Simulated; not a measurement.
## What moves the pressure of TaRu?

```xyz
2
Lattice="3.1870 0.0000 0.0000 0.0000 3.1870 0.0000 0.0000 0.0000 3.1870" Properties=species:S:1:pos:R:3 pbc="T T T"
Ta    1.5935    1.5935    1.5935
Ru    0.0000    0.0000    0.0000
```

Atom numbers follow the list: Ta1, Ru2.

The conventional cell has a = 3.187 Å, b = 3.187 Å, c = 3.187 Å, α = 90.00°, β = 90.00°, γ = 90.00°. Ta (atom 1) has 8 Ru at 2.76 Å as nearest neighbours. Ru (atom 2) has 8 Ta at 2.76 Å as nearest neighbours.

The geometry is COD entry 1537690, unchecked; take it as a test cell.

Spin polarisation is left out, and whether a magnetic state lies lower isn't shown here.

Computed with DFT, PBE, all-electron LAPW, scalar-relativistic.

Numerical set-up: a Γ-centred 13×13×13 k mesh, Fermi–Dirac smearing of 0.03 eV, basis error target 0.25 meV/atom, no spin polarisation.

Spin–orbit coupling is off unless a change turns it on.

In this reference run the pressure is -3.1 GPa (positive in compression). Each change below is made alone, on the same k mesh, with fractional coordinates held unless an atom is moved; x, y and z are the Cartesian axes.

Order the changes by the shift of the pressure, most negative first.
A. functional r2scan
B. spin-orbit coupling on
C. volume scaled by 0.975
D. no relativity
E. volume scaled by 1.025
F. functional lda

F (-13.1 GPa), E (-5.5 GPa), A (-4.5 GPa), B (0.0 GPa), C (+6.3 GPa), D (+10.1 GPa).

Cost: 7 timed runs behind this (inputs of 2 atoms) took 33 s to 4.8 min of wall time each (median 37 s), on one thread (processor not recorded). Launch command of the longest: `dft run input.yaml --threads 1 --pin off --max-ram 2048MiB --backend cpu --events-out ev --progress --plain --runs-dir out`. The program was a development build.
